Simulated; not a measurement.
# YTe (Fm-3m): a series of runs

Aim: see how the results for YTe move with the level of theory and the settings. Levels: r2SCAN, r2SCAN+U. Tasks: relaxation of cell and atoms.

Everything below comes from runs of the program. Logs are shortened: lines on timing, memory, paths and dates and some standing lists are left out, and cuts for length are marked.

## 1. Starting point

It takes space group Fm-3m (No. 225, cubic). Conventional cell: a = 6.080 Å, b = 6.080 Å, c = 6.080 Å, α = 90.00°, β = 90.00°, γ = 90.00°. Around Te (site symmetry m-3m) lie 6 Y at 3.04 Å. Y (site symmetry m-3m) is surrounded by 6 Te at 3.04 Å.

## 2. Relaxation of cell and atoms, r2SCAN

Contents of input.yaml:

```yaml
crystal:
  lattice:
    - [0.0, 3.04, 3.04]
    - [3.04, 0.0, 3.04]
    - [3.04, 3.04, 0.0]
  atoms:
    - { symbol: Te, position: [0.0, 0.0, 0.0] }
    - { symbol: "Y", position: [0.5, 0.5, 0.5] }
hamiltonian:
  xc: r2scan
  pseudopotentials: { kind: paw }
kpoints:
  mp_grid: { grid: [8, 8, 8] }
scf:
  occupations: { method: fermi_dirac, width: 0.05 }
output:
  forces: true
  stress: true
  eigenvalues: true
  write_density: true
  write_potential: true
  elf: true
  volumetric_format: npy
relax:
  f_tol: 0.01
  max_steps: 40
  cell: { stress_tol: 0.05 }
```

Potentials or basis: built-in PAW.

Command:

```console
> dft run input.yaml --threads 2 --pin off --max-ram 5632MiB --backend cpu --events-out ev --progress --plain --runs-dir out
```

The log of the run:

```text
Warning: RAYON_NUM_THREADS=2 ignored (pool sized by the plan → 2); use --threads N
Engine: dft, aarch64-unknown-linux-gnu
Pseudopotentials: kind: paw
Pseudopotential: Te, paw, valence charge 16, recommended cutoff 500 eV (meta_gga), Te.paw
Pseudopotential: Y, paw, valence charge 11, recommended cutoff 500 eV (meta_gga), Y.paw
Functional definition: r2SCAN
  parameter k0 = 0.174
  parameter k1 = 0.065
  parameter a1 = 4.9479
  exchange = r2scan_x(k0 = k0, k1 = k1, a1 = a1)
  correlation = r2scan_c
Crystal: 2 atoms, lattice volume = 56.189 Å³
Basis set: ecut = 500 eV, 1411 PW (Γ), exchange–correlation on 128×128×128 points (64 copies of the dense FFT grid, shifted against one another)
Bands: 18, of which v1, the nominal top of the filled ones, is band 14 counted from 1 (13 counted from 0)
Symmetry: 48 space group operations
Space group: Fm-3m (ITA 225), of the structure as read, at distance tolerance 3.8e-5 Å
k-points: 29 of 512
Non-local potential: Te, projectors of the file, l = 0: 2, l = 1: 2, l = 2: 2, l = 3: 2
Non-local potential: Y, projectors of the file, l = 0: 3, l = 1: 2, l = 2: 2, l = 3: 1
PAW form: soft (Blöchl's): semilocal exchange-correlation on the pseudo side does not see the compensation charge
PAW frozen core: Te, regenerated for the run's functional (the file was generated under x = pbe(κ = 0.804, μ = 0.2195149727645171), c = pbe(β = 0.06672455060314922))
PAW frozen core: Y, regenerated for the run's functional (the file was generated under x = pbe(κ = 0.804, μ = 0.2195149727645171), c = pbe(β = 0.06672455060314922))
PAW one-centre angular grid: Te, 590 points (default); XC on 160 Gauss nodes
PAW one-centre angular grid: Y, 590 points (default); XC on 160 Gauss nodes
Initial density: superposition of atomic densities (neutral atoms: chi_scale 0, normalization atom), corrected by the library's trained network
Initial wavefunctions: pseudopotential atomic-orbital guess
Functional: x = r2scan, c = r2scan; τ floored in thin density (d = 2e-4 eV/Å³)
SCF iter   1: F=—  HF=-10857.534407 eV  |F-HF|=—  |Δ(HF+E_count)|=         —  Δρ=4.38e-3  dr2=1.42e-2  dr2_τ=4.37e-3  ethr=1.77e-3  ⟨swp⟩=6.3  Hψ=6169  notcnv=0  defer=5
automatic band count: the SCF goes on with 22 bands, as 18 were too few: the levels above may hold too much charge
preconditioner: auto → Kerker (q_TF=auto, 2.415 Å⁻¹)  [metal: Δε(μ)=0.097 eV  Ē_g=10.451 eV  σ=0.050 eV  W_gap=0.41  n_scr=14 (ndim 8)  ℏωp=14.9 eV  f_vac=0.000  D(μ)=1.89/eV (n_scr^D=14)]
SCF iter   2: F=—  HF=-10857.585397 eV  |F-HF|=—  |Δ(HF+E_count)|=   5.10e-2  Δρ=3.18e-3  dr2=8.80e-3  dr2_τ=6.54e-5  ethr=5.26e-5  ⟨swp⟩=2.0  Hψ=1267  notcnv=0  defer=63
SCF iter   3: F=—  HF=-10857.583696 eV  |F-HF|=—  |Δ(HF+E_count)|=   1.70e-3  Δρ=6.77e-4  dr2=1.21e-4  dr2_τ=7.62e-5  ethr=3.26e-5  ⟨swp⟩=2.2  Hψ=986  notcnv=0  defer=63
[... 52 lines left out ...]
SCF iter   5: F=—  HF=-10857.606490 eV  |F-HF|=—  |Δ(HF+E_count)|=   1.53e-9  Δρ=2.95e-7  dr2=3.48e-11  dr2_τ=6.98e-12  ethr=5.07e-12  ⟨swp⟩=2.0  Hψ=779  notcnv=0
SCF iter   6: F=-10857.606490 eV  HF=-10857.606490 eV  |F-HF|=5.46e-12  |Δ(HF+E_count)|=  8.91e-11  Δρ=8.11e-8  dr2=2.31e-12  dr2_τ=2.86e-13  ethr=1.00e-12  ⟨swp⟩=6.9  Hψ=2514  notcnv=0
SCF 5 converged in 6 iterations: F = -10857.606490 eV  dr2 = 2.31e-12
relax step   5: F+E_penalty+E_count = -10857.60648967 eV  Δ(F+E_penalty+E_count) = -4.423e-4 eV  max|allowed force component| = 1.170e-29 eV/Å  Δτ_max = 0.0000 Å  P = +0.017 GPa  Ω = 58.617 Å³  stress off target by 1.75e-2 GPa  SCF on the basis re-selected at this cell (its energy is not comparable with the rows above)  (6 SCF iters)
basis re-selected at this cell: Δ(F+E_penalty+E_count) = -4.423e-4 eV, ΔP = +0.003 GPa vs the last step (what re-selecting the basis moved, of the pressure what is left beyond the Pulay correction that the steps carried, after the strain that the cell walked since its last selection, with what the two solves' SCF thresholds leave and, on support functions, any second-order correction that the steps lacked; it is no measure of the basis error at this ecutwfc). This SCF's stress stands 1.75e-2 GPa from its target on what of the cell is left free (relax.cell.stress_tol is 5.00e-2 GPa) and its largest allowed force component is 1.17e-29 eV/Å (relax.f_tol is 1.00e-2 eV/Å): within both
SCF converged after 6 iterations
Free energy (F): -10857.606490 eV
Harris-Foulkes:  -10857.606490 eV  (|F-HF|=5.46e-12)
Internal energy: -10857.592110 eV  (E = F + TS)
E sigma→0 (E₀):  -10857.599300 eV
Entropy (-TS):   -0.014380 eV (-7.190 meV/atom)
Fermi energy:    12.093014 eV
--- Per-component energies (eV) ---
  E_band       = -359.883787
  E_kinetic    = 487.151257
  E_local      = -1782.226332  (includes V_loc(G=0)·N_el)
  E_nonlocal   = -260.099865
  E_hartree    = 977.304128
  E_xc         = -284.699685
  E_vxc        = -335.338305  (∫ρ·V_xc dr)
  E_paw        = -7529.095217  (= ΣΔE_a)
  E_vpaw       = -442.673181  (= ΣTr[D̂ρ^β])
  E_aug_tail   = -0.000036  (compensation charges beyond the density's cutoff)
  E_vtau       = 18.694433  (kinetic-family band-sum trace: ∫τ·v_τ [+ j·A + Jᵃ·Aᵃ] dr)
  E_ewald      = -2466.057262
  E_core_change = 0.130902  (= ΣΔE_core)
  E_smearing   = -0.014380  (= −TS)
  E_closure    = 0.000000  (closes the sum)
  Σ components = -10857.606490   (vs F -10857.606490, Δ=0.00e0)
--- Forces (eV/Å), atoms counted from 1 ---
  atom   1  Te    -0.00000000     0.00000000     0.00000000
  atom   2  Y      0.00000000     0.00000000    -0.00000000
  max |Σ_I F_I| component: 2.29e-29 eV/Å
--- Stress (GPa, compression-positive) ---
        0.017451      -0.000000      -0.000000
       -0.000000       0.017451      -0.000000
       -0.000000      -0.000000       0.017451
  P = ⅓ Tr σ = 0.0175 GPa (0.175 kbar)
--- Band table (eV; the first three rows and the last of 29) ---
  k-point 0: bands = ["-33.5817", "-26.8744", "-26.8744", "-26.8442", "-26.8442", "-26.8442", "-12.9074", "-12.9074", "-12.9074", "-1.8031", "9.4159", "9.4159", "9.4159", "11.8269", "11.8269", "11.8269", "12.4036", "12.4036", "13.8091", "17.6791", "22.3102", "22.3102"]
  k-point 1: bands = ["-33.5808", "-26.8745", "-26.8745", "-26.8441", "-26.8440", "-26.8440", "-12.9259", "-12.9076", "-12.9076", "-1.6686", "8.4866", "8.9606", "8.9606", "12.0546", "12.0666", "12.0666", "13.0810", "13.0810", "14.6557", "18.1442", "20.7005", "21.2437"]
  k-point 2: bands = ["-33.5788", "-26.8747", "-26.8747", "-26.8439", "-26.8436", "-26.8436", "-12.9701", "-12.9082", "-12.9082", "-1.3156", "7.0065", "8.2435", "8.2435", "12.3487", "12.6289", "12.6289", "14.5424", "14.5424", "15.9602", "18.4452", "19.5221", "19.5221"]
  k-point 28: bands = ["-33.5749", "-26.8744", "-26.8724", "-26.8434", "-26.8434", "-26.8420", "-12.9718", "-12.9718", "-12.9465", "-0.8162", "7.0296", "7.0296", "7.1289", "12.8742", "12.8742", "13.6018", "14.6317", "14.6940", "18.3024", "18.5424", "19.0572", "19.0572"]
--- Relaxed structure (4 steps of the walk, 4 accepted, 1 SCFs on fresh bases) ---
  F+E_penalty+E_count = -10857.60648967 eV   max|allowed force component| = 1.170e-29 eV/Å   (the final SCF, on the basis selected at the relaxed cell)
  cell:  # Å, volume = 58.6174 Å³
    - [3.0572232197373535e-34, 3.0831794706834583, 3.0831794706834583]
    - [3.0831794706834583, -3.3815052183656817e-34, 3.0831794706834583]
    - [3.0831794706834583, 3.0831794706834583, -8.476877251261272e-34]
  atoms:
    - { symbol: Te, position: [-1.0558826449490519e-33, 6.757648927673678e-34, 5.912942811714112e-34] }
    - { symbol: Y, position: [0.5, 0.5, 0.5] }
```

rho_z.tsv:

```text
# z_ang	rho[e/angstrom^3]
# format = dft-planar-average/11
# lattice	0.000000000	3.083179471	3.083179471
# lattice	3.083179471	-0.000000000	3.083179471
# lattice	3.083179471	3.083179471	-0.000000000
# sites	2
# site	52	0.000000000	-0.000000000	-0.000000000
# site	39	3.083179471	3.083179471	3.083179471
0.000000	9.537622e-1
0.136259	9.137295e-1
0.272517	8.045053e-1
0.408776	6.544805e-1
0.545034	4.995949e-1
0.681293	3.713742e-1
[... 24 lines left out ...]
4.087757	8.045053e-1
4.224016	9.137295e-1
```

Wall time 18 s (2 threads of Arm Neoverse V1, shared host); peak memory 0.5 GiB.

Results:

```
Free energy                            : -10857.6065 eV
Relaxed volume                         : 29.31 Å³/atom
Relaxed cell                           : a = 4.360 Å, b = 4.360 Å, c = 4.360 Å, α = 60.00°, β = 60.00°, γ = 60.00°
Space group after relaxing (to 0.05 Å) : Fm-3m (No. 225)
Energy gained by relaxing              : 11.3 meV/atom
Ionic steps                            : 5
Pressure after relaxing                : 0.0 GPa
Band gap on the k mesh                 : none (metal or under the smearing width)
```

Step by step:
| step | energy change (eV) | largest force (eV/Å) | volume (Å³) |
| --- | --- | --- | --- |
| 1 | 0.0000 | 0.0000 | 56.19 |
| 2 | -0.0006 | 0.0000 | 61.17 |
| 3 | -0.0219 | 0.0000 | 58.81 |
| 4 | -0.0221 | 0.0000 | 58.62 |
| 5 | -0.0225 | 0.0000 | 58.62 |

Final structure:
```xyz
2
Lattice="0.0000 3.0832 3.0832 3.0832 0.0000 3.0832 3.0832 3.0832 0.0000" Properties=species:S:1:pos:R:3 pbc="T T T"
Te    0.0000    0.0000    0.0000
Y     3.0832    3.0832    3.0832
```

Caveat: the plane-wave basis is chosen anew once the cell has moved, so the energies of steps on either side of that aren't comparable; the PAW data sets come from PBE, with cores solved anew for the run's functional, which leaves a small shift of forces and pressure. The run has no spin-orbit coupling, so splittings on Te are missing.

## 3. Relaxation of cell and atoms, r2SCAN+U

Edit input.yaml of step 2 so:

```diff
@@ -11,2 +11,3 @@
   pseudopotentials: { kind: paw }
+  hubbard: { sites: [{ species: "Y", l: d, u_eff: 1.0 }] }
 kpoints:
```

Potentials or basis: built-in PAW.

Command:

```console
> dft run input.yaml --threads 2 --pin off --max-ram 5632MiB --backend cpu --events-out ev --progress --plain --runs-dir out
```

Wall time 20 s (2 threads of Arm Neoverse V1, shared host); peak memory 0.54 GiB.

It converged, with:

| Property | Result |
| --- | --- |
| Free energy | -10856.7382 eV |
| Relaxed volume | 29.75 Å³/atom |
| Relaxed cell | a = 4.382 Å, b = 4.382 Å, c = 4.382 Å, α = 60.00°, β = 60.00°, γ = 60.00° |
| Space group after relaxing (to 0.05 Å) | Fm-3m (No. 225) |
| Energy gained by relaxing | 20.5 meV/atom |
| Ionic steps | 5 |
| Pressure after relaxing | 0.0 GPa |
| Band gap on the k mesh | none (metal or under the smearing width) |

Step by step:
```csv
step,energy change (eV),largest force (eV/Å),volume (Å³)
1,0.0000,0.0000,56.19
2,-0.0045,0.0000,62.97
3,-0.0400,0.0000,59.85
4,-0.0404,0.0000,59.50
5,-0.0410,0.0000,59.50
```

Final structure:
```
CELL_PARAMETERS angstrom
0.00000 3.09862 3.09862
3.09862 0.00000 3.09862
3.09862 3.09862 0.00000
ATOMIC_POSITIONS crystal
Te 0.00000 0.00000 0.00000
Y 0.50000 0.50000 0.50000
```

Levels at points of the mesh, in eV from the Fermi level:
```tsv
k point	band 12	band 13	band 14	band 15	band 16	band 17
(0.00, 0.00, 0.00)	-2.86	-2.86	-0.23	-0.23	-0.23	0.34
(0.00, 0.00, -0.50)	-4.58	-4.58	1.44	1.76	1.76	1.87
(0.00, -0.50, -0.50)	-3.98	-3.98	-1.81	1.22	1.33	2.48
```

Eigenvalues of the final occupation matrices:
```
  site  spin  trace               eigenvalues
site 1     1   1.10  0.21 0.21 0.23 0.23 0.23
```

Caveat: the plane-wave basis is chosen anew once the cell has moved, so the energies of steps on either side of that aren't comparable; U without spin polarisation on a metal has little footing; the PAW data sets come from PBE, with cores solved anew for the run's functional, which leaves a small shift of forces and pressure; the U is typed as a test and isn't derived for this compound.

[end of part 1 of 2]
